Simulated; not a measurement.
# Orbital-resolved density of states of ScPt

```
CELL_PARAMETERS angstrom
3.28943 0.00000 0.00000
0.00000 3.28943 0.00000
0.00000 0.00000 3.28943
ATOMIC_POSITIONS crystal
Sc 0.50000 0.50000 0.50000
Pt 0.00000 0.00000 0.00000
```

Atoms are numbered in the order listed.

The cell is the one relaxed in the Materials Project (mp-892), not relaxed further here; entries there can be hypothetical.

Spin polarisation is left out, and whether a magnetic state lies lower isn't shown here.

Spin–orbit coupling is left out, though it moves levels of the heavy atoms by tenths of an eV or more.

Theory: DFT, PBE, all-electron LAPW, scalar-relativistic.

Settings: a Γ-centred 12×12×12 k mesh, Fermi–Dirac smearing of 0.08 eV, basis error target 1 meV/atom, no spin polarisation.

States per eV for one atom of each kind, in 0.4 eV bins named by their centres, from the Fermi level, projected on a minimal set of Löwdin-orthogonalised atomic shells; orbitals are real harmonics on the Cartesian axes, equal curves share a column, and empty bins are left out, as is all above 2.1 eV, near the top of the computed bands.

Sc1 3d:

```
# E all dz2=dx2-y2 dxz=dyz=dxy
-6.3 0.01 0.00 0.00
-5.9 0.03 0.00 0.01
-5.5 0.15 0.00 0.05
-5.1 0.27 0.03 0.07
-4.7 0.36 0.11 0.05
-4.3 0.47 0.13 0.07
-3.9 0.46 0.11 0.08
-3.5 0.45 0.03 0.13
-3.1 0.42 0.03 0.12
-2.7 0.23 0.03 0.06
-2.3 0.20 0.03 0.05
-1.9 0.20 0.03 0.05
-1.5 0.18 0.02 0.05
-1.1 0.22 0.00 0.07
-0.7 0.31 0.02 0.09
-0.3 0.45 0.05 0.12
0.1 0.75 0.12 0.17
0.5 1.14 0.26 0.20
0.9 2.01 0.60 0.27
1.3 2.72 0.78 0.39
1.7 2.18 0.53 0.37
```

Pt2 5d:

```
# E all dz2=dx2-y2 dxz=dyz=dxy
-6.7 0.01 0.00 0.00
-6.3 0.02 0.01 0.00
-5.9 0.07 0.03 0.01
-5.5 0.35 0.15 0.02
-5.1 0.75 0.22 0.11
-4.7 1.99 0.45 0.36
-4.3 2.97 0.81 0.45
-3.9 3.60 0.54 0.84
-3.5 3.63 0.36 0.97
-3.1 4.12 0.40 1.11
-2.7 2.30 0.32 0.55
-2.3 0.77 0.29 0.06
-1.9 0.55 0.25 0.02
-1.5 0.31 0.14 0.01
-1.1 0.31 0.15 0.00
-0.7 0.33 0.16 0.01
-0.3 0.28 0.13 0.01
0.1 0.30 0.13 0.01
0.5 0.29 0.13 0.01
0.9 0.36 0.15 0.02
1.3 0.38 0.16 0.02
1.7 0.18 0.02 0.05
```

Sc1 4s:

```
# E all
-7.9 0.01
-7.5 0.06
-7.1 0.08
-6.7 0.10
-6.3 0.12
-5.9 0.14
-5.5 0.15
-5.1 0.11
-4.7 0.16
-4.3 0.15
-3.9 0.10
-3.5 0.03
-3.1 0.06
-2.7 0.09
-2.3 0.12
-1.9 0.11
-1.5 0.08
-1.1 0.02
-0.7 0.07
-0.3 0.13
0.1 0.15
0.5 0.11
0.9 0.05
1.3 0.03
1.7 0.04
```

Pt2 6s:

```
# E all
-7.9 0.01
-7.5 0.05
-7.1 0.08
-6.7 0.11
-6.3 0.16
-5.9 0.24
-5.5 0.48
-5.1 0.36
-4.7 0.14
-4.3 0.10
-3.9 0.07
-3.5 0.09
-3.1 0.13
-2.7 0.09
-2.3 0.08
-1.9 0.08
-1.5 0.09
-1.1 0.09
-0.7 0.11
-0.3 0.08
0.1 0.05
0.5 0.05
0.9 0.04
1.3 0.08
1.7 0.03
```

Time and hardware: the run behind this (2 atoms in its input) took 23 s of wall time on one thread of Intel Xeon 6975P-C (Granite Rapids), with a peak memory of 0.51 GiB. The command was `dft run input.yaml --threads 1 --pin off --max-ram 2048MiB --backend cpu --events-out ev --progress --plain --runs-dir out`. The host was shared with other jobs. The program was a development build.
